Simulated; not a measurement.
## RbAu: what changed settings do

The reference input for the program (plane-wave DFT with PAW):

```yaml
crystal:
  lattice:
    - [4.098, 0.0, 0.0]
    - [0.0, 4.098, 0.0]
    - [0.0, 0.0, 4.098]
  atoms:
    - { symbol: Rb, position: [0.5, 0.5, 0.5] }
    - { symbol: Au, position: [0.0, 0.0, 0.0] }
basis:
  ecutwfc: 420
kpoints:
  mp_grid: { grid: [4, 4, 4] }
hamiltonian:
  xc: pbe
scf:
  occupations: { method: gaussian, width: 0.1 }
output:
  forces: true
  stress: true
  eigenvalues: true
```

Command:

```bash
dft run input.yaml --threads 1 --pin off --max-ram 1331MiB --backend cpu --events-out ev --progress --plain --runs-dir out
```

The run converges in 6 SCF iterations on 10 irreducible k-points: pressure 1.21 GPa, gap on the sampled k-points 0.22 eV.

These settings were drawn at random to show what each does; none of the numbers is a converged property of the crystal. Each trial's input is given as a difference from the reference's; energies are extrapolated to zero smearing where there is one, and pressure is positive in compression.

Trial 1 (volume scaled):

```diff
 crystal:
   lattice:
-    - [4.098, 0.0, 0.0]
-    - [0.0, 4.098, 0.0]
-    - [0.0, 0.0, 4.098]
+    - [4.078786054, 0.0, 0.0]
+    - [0.0, 4.078786054, 0.0]
+    - [0.0, 0.0, 4.078786054]
 basis:
-  ecutwfc: 420
+  ecutwfc: 350
 scf:
+  max_iter: 80
+  convergence: { dr2_threshold: "1e-8 eV" }
 output:
-  eigenvalues: true
+  eigenvalues: false
```

The run converges in 6 SCF iterations on 10 irreducible k-points: energy 6.06 meV per atom above the reference, pressure 1.45 GPa. It warns that the cutoff lies under the recommended one, 420 eV for these potentials; that the SCF threshold is loose for the stress.

Trial 2:

```diff
 basis:
-  ecutwfc: 420
+  ecutwfc: "42 Ry"
 hamiltonian:
+  dispersion: d3bj
 scf:
+  lower_state_search: standard
```

The run converges in 6 SCF iterations on 10 irreducible k-points: pressure -0.15 GPa, gap on the sampled k-points 0.22 eV.

Trial 3:

```diff
 basis:
-  ecutwfc: 420
+  ecutwfc: "20 Ry"
+  ecutrho_ratio: 3
 hamiltonian:
-  xc: pbe
+  xc: r2scanh
```

The run converges in 11 SCF iterations on 10 irreducible k-points: pressure 0.44 GPa (unreliable at so low a cutoff), gap on the sampled k-points 0.79 eV. It warns that the cutoff lies under the recommended one, 500 eV for these potentials; that the threshold of exact exchange is loose for the stress; that the SCF threshold is loose for the stress.

Trial 4:

```diff
 basis:
+  ecutrho_ratio: 4
 hamiltonian:
-  xc: pbe
+  xc: blyp
 scf:
+  n_extra_bands: 0
+  max_iter: 98
```

The program refuses the input:

```text
Error: inconsistent input (scf.n_extra_bands, scf.occupations.method): n_bands = 14 leaves no empty band above the 14 bands per channel that the deck's 28 electrons occupy, and the occupations search for the Fermi level (a smearing at a finite width, or tetrahedra): a level found among occupied bands alone can fill a metal as an insulator …
```

Next try, with these keys changed back:

```diff
 scf:
-  n_extra_bands: 0
```

The run converges in 7 SCF iterations on 10 irreducible k-points: pressure 2.66 GPa, gap on the sampled k-points 0.43 eV.

Trial 5:

```diff
 basis:
-  ecutwfc: 420
+  ecutwfc: 590
 hamiltonian:
+  pseudopotentials: { kind: nc }
 output:
+  populations: true
```

The run converges in 9 SCF iterations on 10 irreducible k-points: pressure 1.25 GPa (unreliable at so low a cutoff). It warns that the cutoff lies under the recommended one, 1034 eV for these potentials.

Trial 6 (volume scaled):

```diff
 crystal:
   lattice:
-    - [4.098, 0.0, 0.0]
-    - [0.0, 4.098, 0.0]
-    - [0.0, 0.0, 4.098]
+    - [3.9136141513, 0.0, 0.0]
+    - [0.0, 3.9136141513, 0.0]
+    - [0.0, 0.0, 3.9136141513]
```

The run converges in 6 SCF iterations on 10 irreducible k-points: energy 71.1 meV per atom above the reference, pressure 4.30 GPa, no gap.

Trial 7:

```diff
-basis:
-  ecutwfc: 420
+basis: {}
```

The run converges in 6 SCF iterations on 10 irreducible k-points: the reference's energy to 0.01 meV per atom, pressure 1.21 GPa, gap on the sampled k-points 0.22 eV.

Trial 8:

```diff
-basis:
-  ecutwfc: 420
+basis: {}
 hamiltonian:
+  pseudopotentials: { kind: nc }
 scf:
+  max_iter: 100
```

The run converges in 9 SCF iterations on 10 irreducible k-points: at 1034 eV, the cutoff that these potentials take when none is typed, pressure 1.21 GPa, gap on the sampled k-points 0.22 eV.

Trial 9:

```diff
 basis:
+  xc_grid: 4
 kpoints:
-  mp_grid: { grid: [4, 4, 4] }
+  mp_grid: { grid: [1, 4, 1], shift: [0.5, 0.5, 0.5] }
 scf:
+  eigensolver: { kind: davidson, full_accuracy: true }
+  max_iter: 82
+relax:
+  adjacent_minimum: "off"
+  f_tol: 0.03
+  max_steps: 30
+  cell: {}
```

The relaxation ends after 13 steps and 79 SCF iterations, 397 meV per atom in free energy under its start, at 39.31 Å³/atom: energy 643 meV per atom above the reference, pressure 0.01 GPa, gap on the sampled k-points 1.91 eV. It warns that the mesh lowers the symmetry.

Trial 10:

```diff
 crystal:
+  symmetry: { detect: false }
 kpoints:
-  mp_grid: { grid: [4, 4, 4] }
+  mp_grid: { grid: [4, 4] }
 hamiltonian:
+  dispersion: d3bj
 scf:
+  max_iter: 73
```

The program refuses the input:

```text
Error: YAML parse error: error: line 13 column 14: invalid length 2, expected an array of length 3
```

Next try, with these keys changed back:

```diff
 kpoints:
-  mp_grid: { grid: [4, 4] }
+  mp_grid: { grid: [4, 4, 4] }
```

The run converges in 6 SCF iterations on 36 irreducible k-points: pressure -0.15 GPa, gap on the sampled k-points 0.22 eV.

Trial 11:

```diff
 scf:
-  occupations: { method: gaussian, width: 0.1 }
+  occupations: { method: methfessel_paxton, width: "0.01 Ry" }
```

The run converges in 6 SCF iterations on 10 irreducible k-points: energy 0.07 meV per atom above the reference, pressure 1.22 GPa, gap on the sampled k-points 0.22 eV.

Trial 12 (volume scaled):

```diff
 crystal:
   lattice:
-    - [4.098, 0.0, 0.0]
-    - [0.0, 4.098, 0.0]
-    - [0.0, 0.0, 4.098]
+    - [4.5179375154, 0.0, 0.0]
+    - [0.0, 4.5179375154, 0.0]
+    - [0.0, 0.0, 4.5179375154]
 basis:
-  ecutwfc: 420
+  ecutwfc: "34 Ry"
 kpoints:
-  mp_grid: { grid: [4, 4, 4] }
+  mp_grid: { kspacing: 1.4 }
 hamiltonian:
+  hubbard: { sites: [{ species: Au, l: d, u_eff: 2.6 }] }
 scf:
-  occupations: { method: gaussian, width: 0.1 }
+  occupations: { method: fermi_dirac, width: "600 K" }
+  lower_state_search: "off"
+  mixing: { beta: 0.083 }
+  convergence: { dr2_threshold: "1e-6 eV" }
+  max_iter: 87
 output:
+  polarization: {}
```

The program refuses the input:

```text
Error: output.polarization with scf.occupations: <smearing|tetrahedron|explicit> — the Berry phase is that of a manifold of filled bands, the same in number at every k-point — a smearing, tetrahedron or explicit fill defines no such manifold; use scf.occupations.method: fixed on an insulating deck
```

Next try, with these keys changed back:

```diff
 scf:
-  occupations: { method: fermi_dirac, width: "600 K" }
+  occupations: { method: gaussian, width: 0.1 }
```

The message stays the same; the change is kept.